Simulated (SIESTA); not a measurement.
A run of SIESTA 5.4.2 is set up as follows.

The input TiO.fdf:

```
SystemName                      TiO
SystemLabel                     TiO
NumberOfSpecies                 2
NumberOfAtoms                   2
%block ChemicalSpeciesLabel
  1  22 Ti
  2   8 O
%endblock ChemicalSpeciesLabel

LatticeConstant                 1.0 Ang
%block LatticeVectors
     3.0310000000     0.0000000000     0.0000000000
    -1.5155000000     2.6249229989     0.0000000000
     0.0000000000     0.0000000000     3.2377000000
%endblock LatticeVectors
AtomicCoordinatesFormat         Fractional
%block AtomicCoordinatesAndAtomicSpecies
     0.6707080000     0.3531750000    -0.0076250000  1  Ti
     0.0021350000    -0.0039480000     0.4996580000  2  O
%endblock AtomicCoordinatesAndAtomicSpecies

%block kgrid.MonkhorstPack
   10   0   0  0.0
    0  10   0  0.0
    0   0   8  0.0
%endblock kgrid.MonkhorstPack
XC.Functional                   GGA
XC.Authors                      PBEsol
PAO.BasisSize                   DZP
PAO.EnergyShift                 0.003 Ry
Mesh.Cutoff                     800 Ry
OccupationFunction              FD
ElectronicTemperature           0.05 eV
MaxSCFIterations                120
SCF.MustConverge                false
SCF.Mixer.Method                Pulay
SCF.Mixer.Weight                0.25
SCF.Mixer.History               8
SCF.DM.Tolerance                5.0e-05
SCF.H.Tolerance                 1.0e-03 eV
WriteForces                     true
Charge.Mulliken                 end
%block PAO.Basis
  Ti 5
  n=3 0 2
    3.151 0.000
  n=4 0 2
    8.703 0.000
  n=3 1 2
    3.568 0.000
  n=4 1 1
    8.703
  n=3 2 2
    6.267 0.000
%endblock PAO.Basis
```

Potentials or basis: PseudoDojo 0.4 standard (PBEsol files), DZP (energy shift 0.003 Ry; two zetas on semicore shells).

The run is started by

```bash
$ siesta TiO.fdf > TiO.out 2>&1
```

Task: Estimate the pressure.

Result: -39.9 GPa.

Task: Estimate the band gap on the k mesh.

Result: 0.15 eV, direct.

Stress tensor (GPa, compression positive):
```
-31.53  -0.92   0.06
 -0.92 -34.81  -0.14
  0.06  -0.14 -53.44
```

Caveat: the cell as given lies far from equilibrium; the basis of atomic orbitals isn't converged, which shifts pressures, moduli and gaps. A k mesh can miss the band edges.

The PBEsol single point behind this (2 atoms in its input) took 45 s of wall time on one thread of Arm Neoverse V2. The host was shared with other jobs.
